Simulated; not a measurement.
Method: DFT PBE, scalar-relativistic, plane waves, PAW. Settings: cutoff 420 eV, Γ-centred meshes spaced at most about 0.3 Å⁻¹, and about 0.25 Å⁻¹ or finer for metals (2π included), Gaussian smearing. No spin polarisation.

All energies are static (0 K, no zero-point motion).

Two relaxed structures of CdSe2:

A.

```xyz
12
Lattice="6.7423 0.0000 0.0000 0.0000 6.7423 0.0000 0.0000 0.0000 6.7423" Properties=species:S:1:pos:R:3 pbc="T T T"
Cd    3.3711    3.3711    0.0000
Cd    3.3711    0.0000    3.3711
Cd    0.0000    3.3711    3.3711
Cd    0.0000    0.0000    0.0000
Se    0.6917    6.0505    2.6794
Se    6.0505    2.6794    0.6917
Se    2.6794    0.6917    6.0505
Se    4.0629    4.0629    4.0629
Se    6.0505    0.6917    4.0629
Se    0.6917    4.0629    6.0505
Se    4.0629    6.0505    0.6917
Se    2.6794    2.6794    2.6794
```

B.

```xyz
6
Lattice="3.3474 1.9326 3.6591 -3.3474 1.9326 3.6591 0.0000 -3.8653 3.6591" Properties=species:S:1:pos:R:3 pbc="T T T"
Cd    0.0000    0.0000    3.7128
Cd    0.0000    0.0000    7.2643
Se    2.3255    0.0000    5.4886
Se   -1.1628    2.0140    5.4886
Se   -1.1628   -2.0140    5.4886
Se    0.0000    0.0000    0.0000
```

**Question.** Which is lower in energy, and by how much?

**Answer.** A is lower, by 268 meV/atom. A has the pyrite type, space group Pa-3 (No. 205), 25.5 Å³/atom and a gap of 0.70 eV on its mesh; B has space group R32 (No. 155), 23.7 Å³/atom and no gap. Counting Se atoms around Cd (those within 1.25 times the shortest such distance or 1.15 times the sum of covalent radii, 1.27 where that leaves under three), A and B both have Cd 6. A holds Se–Se pairs (shortest 2.40 Å); in B the shortest Se–Se distance is 2.85 Å, near bonding range too. The lower one is the more open, so pressure narrows the difference. Origin: A, reached from a Materials Project cell; B, invented. Shaken at random and relaxed again, A came back.

Kohn–Sham gaps at this level usually fall short of measured ones. Cells without such a test can be saddle points.
